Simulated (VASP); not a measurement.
Here is a VASP 6.6.1 calculation.

The input run.py:

```python
from ase.calculators.vasp import Vasp
from ase.dft.bandgap import bandgap
from ase.spacegroup import crystal

atoms = crystal(
    ['Te', 'Y'],
    basis=[[0.0, 0.0, 0.0], [0.5, 0.0, 0.0]],
    spacegroup=225,
    setting=1,
    cellpar=[6.08, 6.08, 6.08, 90.0, 90.0, 90.0],
    primitive_cell=True,
)
calc = Vasp(
    directory='calc',
    xc='rpbe',
    pp='PBE',
    setups='recommended',
    prec='Accurate',
    encut=520,
    ediff=1e-06,
    ismear=0,
    sigma=0.02,
    lreal=False,
    lasph=True,
    nelm=60,
    algo='Normal',
    isif=2,
    lwave=False,
    lcharg=True,
    lelf=True,
    lvhar=True,
    kpts=[8, 8, 8],
    gamma=True,
)
atoms.calc = calc

print('energy (eV):', atoms.get_potential_energy())
print('free energy (eV):', atoms.get_potential_energy(force_consistent=True))
print('forces (eV/A):')
print(atoms.get_forces())
print('stress (eV/A^3, Voigt):', atoms.get_stress())
print('Fermi level (eV):', calc.get_fermi_level())
gap, top, bottom = bandgap(calc)
print('band gap (eV):', gap, 'from (spin, k, band)', top, 'to', bottom)
```

Potentials or basis: VASP PAW PBE potentials, release 64 (Te, Y_sv).

The run is started by

```bash
$ python run.py
```

(1) What does it give for the pressure?

(2) Predict the band gap on the k mesh.

## Answers

(1) 4.8 GPa.

(2) none (metal or under the smearing width).

Caveat: the PAW data sets were made with another functional, which shifts forces and pressure a little.

Timing: the RPBE single point behind this (2 atoms in its input) took 2 min of wall time on one MPI rank of Intel Xeon Platinum 8175M (Skylake/Cascade Lake). The host was shared, so the time is rough.
